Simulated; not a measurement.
Input and command of a calculation (plane waves; scalar-relativistic PAW potentials unless the input names others):

```yaml
crystal:
  lattice:
    - [3.4039645836, 0.0, 0.0]
    - [-1.7019822918, 2.947919803, 0.0]
    - [0.0, 0.0, 7.046073664]
  atoms:
    - { symbol: Nb, position: [0.0, 0.0, 0.0] }
    - { symbol: Nb, position: [0.0, 0.0, 0.5] }
    - { symbol: As, position: [0.3333333333, 0.6666666667, 0.25] }
    - { symbol: As, position: [0.6666666667, 0.3333333333, 0.75] }
basis:
  ecutwfc: 420
kpoints:
  mp_grid: { grid: [12, 12, 6] }
hamiltonian:
  xc: pbe
scf:
  occupations: { method: gaussian, width: 0.1 }
  conv_thr: 60
  max_iter: 80
output:
  forces: true
  eigenvalues: true
  stress: true
```

```bash
dft run input.yaml --threads 1 --pin off --max-ram 2560MiB --backend cpu --events-out ev --progress --plain --runs-dir out
```

Q: Will this input run?

A: The program refuses it, because of a keyword of another program (scf.conv_thr: not typed → 60). Without that key it is accepted.

Abridged log:
```
Error: YAML parse error: error: line 19 column 3: unknown field `conv_thr`, expected one of max_iter, algorithm, n_extra_bands, self_checks, convergence, lower_state_search, omitted_lower_state_checks, lower_solution_reach, mixing, occupations, eigensolver, initial_density, exx
  --> <input>:19:3
   |
17 | scf:
18 |   occupations: { method: gaussian, width: 0.1 }
19 |   conv_thr: 60
   |   ^ unknown field `conv_thr`, expected one of max_iter, algorithm, n_extra_bands, self_checks, convergence, lower_state_search, omitted_lower_state_checks, lower_solution_reach, mixing, occupations, eigensolver, initial_density, exx
20 |   max_iter: 80
21 | output:
   |
```